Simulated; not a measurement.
**LiBiS2: input, output and frames of a trajectory**

All numbers below come from DFT PBE, scalar-relativistic, plane waves, PAW. Cutoff 420 eV, shifted (0.5, 0.5, 0.5 steps) 2×2×2 k-points, Fermi–Dirac smearing of 0.1 eV. The mesh is coarse. Spin–orbit coupling is left out, which can shift energies with elements as heavy as these. No spin polarisation.

16 atoms, starting at 1.04 times the perfect crystal's volume (space group I4_1/amd, the cell as given, not relaxed at this level); Nosé–Hoover thermostat at 1200 K, fixed cell; 53 steps of 3 fs. The run is short and not equilibrated. The time step is on the long side.

Self-consistency was reached.

Command:
```bash
dft run input.yaml --threads 4 --pin off --max-ram 5120MiB --backend cpu --events-out ev --progress --plain --runs-dir out
```

Input:
```yaml
crystal:
  lattice:
    - [2.8115641434, 2.8115641434, -5.6524023526]
    - [2.8115641434, 2.8115641434, 5.6524023526]
    - [5.6231282869, -5.6231282869, 0.0]
  atoms:
    - { symbol: Li, position: [0.0, 0.0, 0.0] }
    - { symbol: Li, position: [0.5, 0.5, 0.5] }
    - { symbol: Li, position: [0.0, 0.5, 0.75] }
    - { symbol: Li, position: [0.5, 0.0, 0.25] }
    - { symbol: Bi, position: [0.0, 0.5, 0.25] }
    - { symbol: Bi, position: [0.5, 0.0, 0.75] }
    - { symbol: Bi, position: [0.5, 0.5, 0.0] }
    - { symbol: Bi, position: [0.0, 0.0, 0.5] }
    - { symbol: S, position: [0.75217504, 0.74782496, 0.75] }
    - { symbol: S, position: [0.25217504, 0.24782496, 0.25] }
    - { symbol: S, position: [0.24782496, 0.75217504, 0.0] }
    - { symbol: S, position: [0.74782496, 0.25217504, 0.5] }
    - { symbol: S, position: [0.24782496, 0.25217504, 0.75] }
    - { symbol: S, position: [0.74782496, 0.75217504, 0.25] }
    - { symbol: S, position: [0.75217504, 0.24782496, 0.0] }
    - { symbol: S, position: [0.25217504, 0.74782496, 0.5] }
basis:
  ecutwfc: 420
kpoints:
  mp_grid: { grid: [2, 2, 2], shift: [0.5, 0.5, 0.5] }
hamiltonian:
  xc: pbe
scf:
  occupations: { method: fermi_dirac, width: 0.1034 }
  lower_state_search: "off"
  convergence: { dr2_threshold: 1.0e-07 }
output:
  forces: true
  stress: true
md:
  timestep: 3.0
  n_steps: 53
  ensemble: nvt_nose_hoover
  temperature: 1200.0
  initial_velocities: maxwell_boltzmann
  seed: 16179
```

Output (its end):
```
...
SCF converged after 7 iterations
Free energy (F): -57631.606826 eV
Harris-Foulkes:  -57631.606826 eV  (|F-HF|=1.86e-8)
Internal energy: -57631.606501 eV  (E = F + TS)
E sigma→0 (E₀):  -57631.606663 eV
Entropy (-TS):   -0.000325 eV (-0.020 meV/atom)
Fermi energy:    6.872028 eV
--- Per-component energies (eV) ---
  E_band       = -906.409265
  E_kinetic    = 2148.358028
  E_local      = -8529.640973  (includes V_loc(G=0)·N_el)
  E_nonlocal   = 2345.933607
  E_hartree    = 2850.661963
  E_xc         = -1430.219313
  E_vxc        = -1337.612942  (∫ρ·V_xc dr)
  E_paw        = -47538.197950  (= ΣΔE_a)
  E_vpaw       = -1234.769071  (= ΣTr[D̂ρ^β])
  E_aug_tail   = -0.001652  (compensation charges beyond the density's cutoff)
  E_ewald      = -7478.500209
  E_smearing   = -0.000325  (= −TS)
  E_closure    = 0.000000  (closes the sum)
  Σ components = -57631.606826   (vs F -57631.606826, Δ=0.00e0)
--- Forces (eV/Å), atoms counted from 1 ---
  atom   1  Li     1.59890841    -0.07150957     0.09102630
  atom   2  Li    -0.10851425     0.56918392     0.23393338
  atom   3  Li     1.19051912     0.21589131    -0.38962965
  atom   4  Li    -0.06694125    -0.04355609     0.86469357
  atom   5  Bi    -0.36633343    -0.29137466    -1.19883284
  atom   6  Bi     0.01384719    -1.24761795    -0.02832106
  atom   7  Bi    -0.45862435     0.26704409    -0.37443012
  atom   8  Bi     0.08205724     0.57154902     0.37192005
  atom   9  S     -0.47516840     0.15521028     0.26814006
  atom  10  S      0.28241394    -0.53964928     0.40321305
  atom  11  S      0.00322736    -0.33672446    -0.03099974
  atom  12  S     -1.04916897     0.85679533    -0.31343142
  atom  13  S     -0.82035039    -0.50011686     0.03597958
  atom  14  S      0.28694993    -0.04764664    -0.07014605
  atom  15  S     -0.13462032     0.61080931     0.46193515
  atom  16  S      0.02170568    -0.16831690    -0.32506620
  max |Σ_I F_I| component: 9.25e-5 eV/Å
--- Stress (GPa, compression-positive) ---
        1.865264       0.310660       0.132306
        0.310661       2.363635      -0.208406
        0.132305      -0.208406       2.738114
  P = ⅓ Tr σ = 2.3223 GPa (23.223 kbar)
--- MD trajectory: 53 steps, t = 0.0 → 159.0 fs ---
  final state: T = 795.6 K   F+E_penalty+E_count = -57631.60682582 eV   E_kin = 1.542644 eV
  conserved energy: peak-to-peak 9.737e-3 eV (6.086e-4 eV/atom) over 159.0 fs
```

Frames along the run (Å, eV/Å; dE is the potential energy from the first frame):

```xyz
16
Lattice="2.812 2.812 -5.652 2.812 2.812 5.652 5.623 -5.623 0.000" Properties=species:S:1:pos:R:3:forces:R:3 pbc="T T T" time_fs=0.00 dE_eV=0.0000 T_K=1200
Li    0.000    0.000    0.000    0.000    0.000    0.000
Li    5.623    0.000    0.000    0.000    0.000    0.000
Li    5.623   -2.812    2.826    0.000    0.000    0.000
Li    2.812    0.000   -2.826    0.000    0.000    0.000
Bi    2.812    0.000    2.826    0.000    0.000    0.000
Bi    5.623   -2.812   -2.826    0.000    0.000    0.000
Bi    2.812    2.812    0.000    0.000    0.000    0.000
Bi    2.812   -2.812    0.000    0.000    0.000    0.000
S     8.435    0.000   -0.025    0.000    0.000    0.027
S     2.812    0.000   -0.025    0.000    0.000    0.027
S     2.812    2.812    2.851    0.000    0.000   -0.027
S     5.623    0.000   -2.802    0.000    0.000   -0.027
S     5.623   -2.812    0.025    0.000    0.000   -0.027
S     5.623    2.812    0.025    0.000    0.000   -0.027
S     2.812    2.812   -2.851    0.000    0.000    0.027
S     5.623    0.000    2.802    0.000    0.000    0.027
16
Lattice="2.812 2.812 -5.652 2.812 2.812 5.652 5.623 -5.623 0.000" Properties=species:S:1:pos:R:3:forces:R:3 pbc="T T T" time_fs=12.00 dE_eV=0.3160 T_K=1036
Li   -0.313   -0.372    0.054    0.429    0.343   -0.062
Li    5.820   -0.005    0.164   -0.221   -0.107   -0.107
Li    5.483   -2.692    2.754    0.028   -0.053   -0.063
Li    2.426    0.058   -2.795    0.376   -0.012    0.097
Bi    2.822   -0.001    2.853   -0.162    0.044   -0.473
Bi    5.632   -2.781   -2.823   -0.012   -0.028    0.392
Bi    2.814    2.786   -0.030   -0.364   -0.368    0.330
Bi    2.802   -2.822   -0.028    0.372    0.359    0.302
S     8.561   -0.001    0.048   -0.467    0.169   -0.317
S     2.829    0.038   -0.051   -0.032   -0.237    0.293
S     2.838    2.844    2.829   -0.296   -0.269    0.232
S     5.611   -0.044   -2.831    0.195    0.338   -0.009
S     5.589   -2.785    0.037   -0.047    0.146    0.019
S     5.556    2.823    0.037    0.294   -0.211    0.053
S     2.844    2.788   -2.725   -0.273    0.030   -0.621
S     5.589    0.047    2.801    0.180   -0.145   -0.065
16
Lattice="2.812 2.812 -5.652 2.812 2.812 5.652 5.623 -5.623 0.000" Properties=species:S:1:pos:R:3:forces:R:3 pbc="T T T" time_fs=24.00 dE_eV=1.3449 T_K=512
Li   -0.532   -0.669    0.096    1.184    1.019   -0.076
Li    5.975   -0.030    0.307   -0.336   -0.159   -0.231
Li    5.350   -2.582    2.670    0.120   -0.094   -0.098
Li    2.134    0.114   -2.743    1.668   -0.011    0.233
Bi    2.832   -0.002    2.878   -0.309    0.164   -0.780
Bi    5.641   -2.750   -2.817   -0.001   -0.145    0.628
Bi    2.814    2.757   -0.058   -0.693   -0.545    0.903
Bi    2.795   -2.831   -0.055    0.632    0.554    0.486
S     8.665    0.006    0.107   -1.414    0.455   -0.522
S     2.845    0.066   -0.065   -0.058   -0.444    0.430
S     2.848    2.866    2.818   -1.517   -0.455    0.349
S     5.608   -0.074   -2.861    0.263    0.614    0.020
S     5.553   -2.752    0.049   -0.051    0.263    0.050
S     5.502    2.822    0.051    0.663   -1.009    0.087
S     2.864    2.766   -2.626   -0.455    0.031   -1.409
S     5.563    0.089    2.798    0.303   -0.239   -0.069
16
Lattice="2.812 2.812 -5.652 2.812 2.812 5.652 5.623 -5.623 0.000" Properties=species:S:1:pos:R:3:forces:R:3 pbc="T T T" time_fs=36.00 dE_eV=1.6042 T_K=386
Li   -0.532   -0.767    0.124    1.094    1.343   -0.079
Li    6.065   -0.087    0.404   -0.346   -0.132   -0.355
Li    5.241   -2.490    2.567    0.274   -0.112   -0.045
Li    2.141    0.167   -2.647    1.182   -0.050    0.213
Bi    2.840   -0.001    2.897   -0.393    0.375   -0.796
Bi    5.650   -2.720   -2.807    0.011   -0.370    0.581
Bi    2.810    2.725   -0.081   -0.726   -0.408    1.498
Bi    2.791   -2.836   -0.078    0.641    0.492    0.560
S     8.711    0.031    0.145   -1.445    0.405   -0.555
S     2.859    0.075   -0.060   -0.143   -0.523    0.412
S     2.799    2.868    2.820   -1.023   -0.485    0.374
S     5.615   -0.077   -2.889    0.169    0.726    0.088
S     5.515   -2.707    0.064    0.061    0.261    0.028
S     5.476    2.779    0.069    0.800   -1.288    0.014
S     2.865    2.746   -2.587   -0.494    0.005   -1.924
S     5.549    0.120    2.791    0.339   -0.240   -0.016
16
Lattice="2.812 2.812 -5.652 2.812 2.812 5.652 5.623 -5.623 0.000" Properties=species:S:1:pos:R:3:forces:R:3 pbc="T T T" time_fs=48.00 dE_eV=1.0262 T_K=705
Li   -0.317   -0.617    0.135    0.492    0.537   -0.120
Li    6.087   -0.169    0.432   -0.277    0.017   -0.387
Li    5.185   -2.419    2.456    0.393   -0.114    0.161
Li    2.381    0.210   -2.510    0.042   -0.171   -0.096
Bi    2.846    0.002    2.911   -0.408    0.570   -0.493
Bi    5.660   -2.692   -2.793    0.000   -0.553    0.274
Bi    2.801    2.690   -0.093   -0.341   -0.032    1.577
Bi    2.792   -2.838   -0.098    0.378    0.233    0.569
S     8.698    0.073    0.159   -0.748   -0.051   -0.464
S     2.866    0.062   -0.038   -0.299   -0.399    0.301
S     2.705    2.849    2.840    0.075   -0.349    0.355
S     5.629   -0.050   -2.915    0.032    0.597    0.191
S     5.480   -2.651    0.080    0.302    0.115   -0.117
S     5.483    2.685    0.087    0.474   -0.216   -0.163
S     2.846    2.725   -2.628   -0.403   -0.010   -1.600
S     5.550    0.142    2.784    0.288   -0.176    0.011
16
Lattice="2.812 2.812 -5.652 2.812 2.812 5.652 5.623 -5.623 0.000" Properties=species:S:1:pos:R:3:forces:R:3 pbc="T T T" time_fs=60.00 dE_eV=0.8441 T_K=844
Li    0.004   -0.347    0.123   -0.044    0.032   -0.125
Li    6.055   -0.246    0.385   -0.138    0.333   -0.289
Li    5.205   -2.369    2.377    0.385   -0.126    0.477
Li    2.652    0.220   -2.391   -0.121   -0.220   -0.436
Bi    2.848    0.009    2.923   -0.377    0.646   -0.042
Bi    5.669   -2.667   -2.777   -0.030   -0.576   -0.211
Bi    2.789    2.654   -0.096    0.168    0.371    1.205
Bi    2.796   -2.839   -0.115    0.004   -0.109    0.555
S     8.650    0.114    0.154   -0.245   -0.364   -0.285
S     2.861    0.031   -0.002   -0.500   -0.124    0.164
S     2.609    2.815    2.874    0.266   -0.136    0.120
S     5.646    0.003   -2.932   -0.030    0.252    0.285
S     5.457   -2.590    0.091    0.529   -0.194   -0.353
S     5.511    2.577    0.098    0.171    0.358   -0.403
S     2.808    2.703   -2.739   -0.203   -0.044   -0.655
S     5.563    0.157    2.778    0.167   -0.100   -0.008
16
Lattice="2.812 2.812 -5.652 2.812 2.812 5.652 5.623 -5.623 0.000" Properties=species:S:1:pos:R:3:forces:R:3 pbc="T T T" time_fs=72.00 dE_eV=0.9562 T_K=841
Li    0.329   -0.057    0.086   -0.417   -0.092   -0.093
Li    5.994   -0.259    0.278    0.017    0.631   -0.153
Li    5.303   -2.344    2.388    0.321   -0.165    0.547
Li    2.910    0.188   -2.352   -0.021   -0.161   -0.559
Bi    2.849    0.020    2.934   -0.334    0.636    0.314
Bi    5.679   -2.645   -2.762   -0.050   -0.508   -0.663
Bi    2.778    2.619   -0.091    0.556    0.714    0.849
Bi    2.799   -2.840   -0.129   -0.242   -0.413    0.547
S     8.589    0.142    0.136   -0.122   -0.494   -0.130
S     2.833   -0.005    0.041   -0.454    0.215   -0.135
S     2.522    2.774    2.915    0.231    0.134   -0.166
S     5.661    0.069   -2.938   -0.020   -0.215    0.335
S     5.456   -2.535    0.087    0.612   -0.510   -0.364
S     5.547    2.479    0.093   -0.141    0.374   -0.528
S     2.760    2.678   -2.882    0.062   -0.131    0.205
S     5.583    0.167    2.770    0.001   -0.013   -0.005
16
Lattice="2.812 2.812 -5.652 2.812 2.812 5.652 5.623 -5.623 0.000" Properties=species:S:1:pos:R:3:forces:R:3 pbc="T T T" time_fs=87.00 dE_eV=1.2250 T_K=777
Li    0.603    0.296    0.013   -1.393   -0.104   -0.039
Li    5.920   -0.107    0.096    0.100    0.301   -0.039
Li    5.521   -2.360    2.546    0.156   -0.179    0.201
Li    3.235    0.103   -2.453   -0.187   -0.035   -0.316
Bi    2.846    0.041    2.952   -0.291    0.560    0.362
Bi    5.691   -2.621   -2.749   -0.012   -0.430   -0.929
Bi    2.769    2.581   -0.076    0.769    1.027    0.560
Bi    2.802   -2.845   -0.141   -0.218   -0.582    0.520
S     8.502    0.147    0.104   -0.070   -0.446   -0.096
S     2.776   -0.039    0.087    0.421    0.367   -0.546
S     2.422    2.731    2.957    0.260    0.443   -0.381
S     5.682    0.138   -2.925    0.136   -0.745    0.282
S     5.492   -2.493    0.062    0.552   -0.498   -0.042
S     5.584    2.375    0.054   -0.387    0.435   -0.388
S     2.704    2.637   -3.055    0.359   -0.190    0.771
S     5.609    0.181    2.761   -0.196    0.077    0.081
16
Lattice="2.812 2.812 -5.652 2.812 2.812 5.652 5.623 -5.623 0.000" Properties=species:S:1:pos:R:3:forces:R:3 pbc="T T T" time_fs=99.00 dE_eV=1.4879 T_K=698
Li    0.550    0.563   -0.058   -1.096   -0.301    0.029
Li    5.880    0.087   -0.068    0.170   -0.615    0.001
Li    5.735   -2.412    2.731   -0.416   -0.033   -0.016
Li    3.459    0.021   -2.614   -0.817    0.027   -0.096
Bi    2.841    0.063    2.969   -0.275    0.437    0.018
Bi    5.701   -2.604   -2.745    0.079   -0.400   -0.936
Bi    2.768    2.556   -0.059    0.766    1.071    0.389
Bi    2.802   -2.854   -0.147   -0.082   -0.488    0.446
S     8.426    0.130    0.072    0.059   -0.285   -0.152
S     2.742   -0.049    0.100    0.180    0.411   -0.580
S     2.353    2.715    2.974    0.745    0.489   -0.370
S     5.706    0.162   -2.900    0.572   -0.893    0.124
S     5.549   -2.484    0.038    0.336   -0.400    0.055
S     5.598    2.311    0.002   -0.412    1.066   -0.038
S     2.673    2.594   -3.163    0.467   -0.148    0.955
S     5.622    0.195    2.757   -0.278    0.062    0.171
16
Lattice="2.812 2.812 -5.652 2.812 2.812 5.652 5.623 -5.623 0.000" Properties=species:S:1:pos:R:3:forces:R:3 pbc="T T T" time_fs=111.00 dE_eV=1.7550 T_K=614
Li    0.275    0.775   -0.125   -0.349   -0.803    0.136
Li    5.872    0.168   -0.238    0.163   -1.158   -0.005
Li    5.863   -2.471    2.924   -1.346    0.179   -0.048
Li    3.533   -0.059   -2.804   -1.047    0.095   -0.029
Bi    2.835    0.088    2.988   -0.302    0.300   -0.470
Bi    5.712   -2.590   -2.747    0.199   -0.419   -0.890
Bi    2.771    2.538   -0.039    0.567    0.851    0.252
Bi    2.802   -2.867   -0.151   -0.048   -0.242    0.344
S     8.349    0.099    0.033    0.294   -0.080   -0.185
S     2.715   -0.042    0.089   -0.241    0.416   -0.461
S     2.317    2.719    2.976    1.606    0.312   -0.344
S     5.755    0.149   -2.869    0.644   -0.766   -0.010
S     5.623   -2.492    0.014   -0.058   -0.128    0.032
S     5.594    2.292   -0.053   -0.248    1.498    0.442
S     2.661    2.543   -3.234    0.448   -0.050    0.994
S     5.624    0.213    2.760   -0.283   -0.007    0.243
16
Lattice="2.812 2.812 -5.652 2.812 2.812 5.652 5.623 -5.623 0.000" Properties=species:S:1:pos:R:3:forces:R:3 pbc="T T T" time_fs=123.00 dE_eV=1.4563 T_K=818
Li   -0.089    0.834   -0.168    0.019   -1.037    0.187
Li    5.892    0.044   -0.412   -0.098   -0.283    0.257
Li    5.756   -2.503    3.115   -0.644    0.015   -0.132
Li    3.410   -0.120   -3.008   -0.462    0.262    0.044
Bi    2.826    0.117    3.004   -0.389    0.224   -0.915
Bi    5.724   -2.578   -2.755    0.290   -0.596   -0.754
Bi    2.779    2.525   -0.016    0.294    0.586    0.162
Bi    2.801   -2.881   -0.152   -0.148    0.136    0.261
S     8.283    0.063   -0.016    0.619    0.133   -0.089
S     2.677   -0.017    0.058   -0.177    0.083   -0.260
S     2.342    2.738    2.962    0.863    0.334   -0.375
S     5.831    0.101   -2.837    0.060   -0.490   -0.301
S     5.697   -2.505   -0.009   -0.435    0.070   -0.020
S     5.580    2.332   -0.091    0.130    0.617    0.753
S     2.668    2.488   -3.264    0.335    0.074    0.917
S     5.613    0.230    2.774   -0.258   -0.127    0.266
16
Lattice="2.812 2.812 -5.652 2.812 2.812 5.652 5.623 -5.623 0.000" Properties=species:S:1:pos:R:3:forces:R:3 pbc="T T T" time_fs=135.00 dE_eV=1.4654 T_K=872
Li   -0.462    0.698   -0.175    0.359   -0.608    0.190
Li    5.895   -0.151   -0.537   -0.272    0.332    0.655
Li    5.512   -2.531    3.278    0.271   -0.042   -0.636
Li    3.183   -0.133   -3.208   -0.172    0.323    0.204
Bi    2.814    0.148    3.014   -0.463    0.194   -1.219
Bi    5.740   -2.569   -2.768    0.276   -0.961   -0.486
Bi    2.788    2.515    0.009    0.050    0.431    0.089
Bi    2.800   -2.896   -0.152   -0.237    0.546    0.196
S     8.242    0.032   -0.070    0.775    0.252    0.322
S     2.631    0.012    0.013   -0.008   -0.327   -0.019
S     2.408    2.772    2.932    0.115    0.156   -0.297
S     5.915    0.031   -2.818   -0.300    0.035   -0.698
S     5.755   -2.519   -0.034   -0.796   -0.399   -0.089
S     5.571    2.403   -0.099    0.406    0.092    0.795
S     2.690    2.434   -3.255    0.173    0.210    0.774
S     5.591    0.243    2.800   -0.177   -0.233    0.219
16
Lattice="2.812 2.812 -5.652 2.812 2.812 5.652 5.623 -5.623 0.000" Properties=species:S:1:pos:R:3:forces:R:3 pbc="T T T" time_fs=147.00 dE_eV=1.7923 T_K=749
Li   -0.770    0.430   -0.146    1.031   -0.259    0.101
Li    5.846   -0.288   -0.542   -0.253    0.636    0.600
Li    5.312   -2.565    3.323    0.966    0.119   -0.808
Li    2.910   -0.083   -3.371   -0.109    0.191    0.548
Bi    2.799    0.181    3.016   -0.467    0.068   -1.308
Bi    5.757   -2.567   -2.785    0.160   -1.295   -0.210
Bi    2.799    2.508    0.035   -0.190    0.337   -0.049
Bi    2.796   -2.907   -0.150   -0.159    0.745    0.199
S     8.230    0.010   -0.111    0.265    0.168    0.610
S     2.582    0.028   -0.033    0.150   -0.564    0.219
S     2.483    2.813    2.887    0.007   -0.151   -0.199
S     5.987   -0.040   -2.828   -0.826    0.554   -0.708
S     5.781   -2.549   -0.063   -0.966   -0.680   -0.054
S     5.578    2.482   -0.073    0.455   -0.046    0.419
S     2.720    2.388   -3.211   -0.003    0.397    0.610
S     5.560    0.247    2.836   -0.061   -0.220    0.031
16
Lattice="2.812 2.812 -5.652 2.812 2.812 5.652 5.623 -5.623 0.000" Properties=species:S:1:pos:R:3:forces:R:3 pbc="T T T" time_fs=159.00 dE_eV=1.7763 T_K=796
Li   -0.874    0.101   -0.093    1.599   -0.072    0.091
Li    5.747   -0.306   -0.429   -0.109    0.569    0.234
Li    5.297   -2.577    3.216    1.191    0.216   -0.390
Li    2.607    0.005   -3.426   -0.067   -0.044    0.865
Bi    2.780    0.216    3.010   -0.366   -0.291   -1.199
Bi    5.776   -2.573   -2.804    0.014   -1.248   -0.028
Bi    2.808    2.503    0.061   -0.459    0.267   -0.374
Bi    2.792   -2.913   -0.147    0.082    0.572    0.372
S     8.229   -0.005   -0.129   -0.475    0.155    0.268
S     2.539    0.021   -0.071    0.282   -0.540    0.403
S     2.561    2.849    2.833    0.003   -0.337   -0.031
S     6.026   -0.089   -2.868   -1.049    0.857   -0.313
S     5.766   -2.609   -0.095   -0.820   -0.500    0.036
S     5.605    2.561   -0.029    0.287   -0.048   -0.070
S     2.751    2.358   -3.140   -0.135    0.611    0.462
S     5.525    0.241    2.874    0.022   -0.168   -0.325
```

Wall times with 16 atoms in the input: PBE single point, 2.1 s; PBE dynamics run, 91 s. They ran on 4 threads (processor not recorded). The times give a sense of scale, and aren't a controlled comparison. The program was a development build.
